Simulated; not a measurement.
Wanted: the native input for a run.

```
Task                : elastic constants
Functional          : PBE
Potentials or basis : built-in PAW
Cutoff              : 420 eV (not typed: the program's choice for these potentials)
k mesh              : 5 × 5 × 5
Occupations         : fermi-dirac, width 0.05 eV
Spin                : no spin polarisation
Atoms under strain  : relaxed
```

LaSb:

```
La Sb
1.0
     0.00000    3.24500    3.24500
     3.24500    0.00000    3.24500
     3.24500    3.24500    0.00000
La Sb
1 1
Direct
  0.00000 0.00000 0.00000
  0.50000 0.50000 0.50000
```

These files were run (other wordings do the same):

input.yaml

```yaml
crystal:
  lattice:
    - [0.0, 3.245, 3.245]
    - [3.245, 0.0, 3.245]
    - [3.245, 3.245, 0.0]
  atoms:
    - { symbol: La, position: [0.0, 0.0, 0.0] }
    - { symbol: Sb, position: [0.5, 0.5, 0.5] }
hamiltonian:
  xc: pbe
  pseudopotentials: { kind: paw }
kpoints:
  mp_grid: { grid: [5, 5, 5] }
scf:
  occupations: { method: fermi_dirac, width: 0.05 }
output:
  forces: true
  stress: true
elastic:
  mode: relaxed_ion
  stencil: two_point
```

Potentials or basis: built-in PAW.

Run with:

```bash
$ dft run input.yaml --threads 2 --pin off --max-ram 5632MiB --backend cpu --events-out ev --progress --plain --runs-dir out
```

It gave:

* Pressure: 1.6 GPa
* Band gap on the k mesh: none (metal or under the smearing width)
* Elastic constants C11, C12, C44: 140, 16, 17 GPa
* Voigt bulk modulus: 58 GPa

Caveat: elastic constants of metals need much finer meshes, so these are rough.

It took 5.8 s on 2 threads of Intel(R) Xeon(R) Platinum 8259CL CPU @ 2.50GHz (Skylake/Cascade Lake) (shared host), peak memory 0.45 GiB.
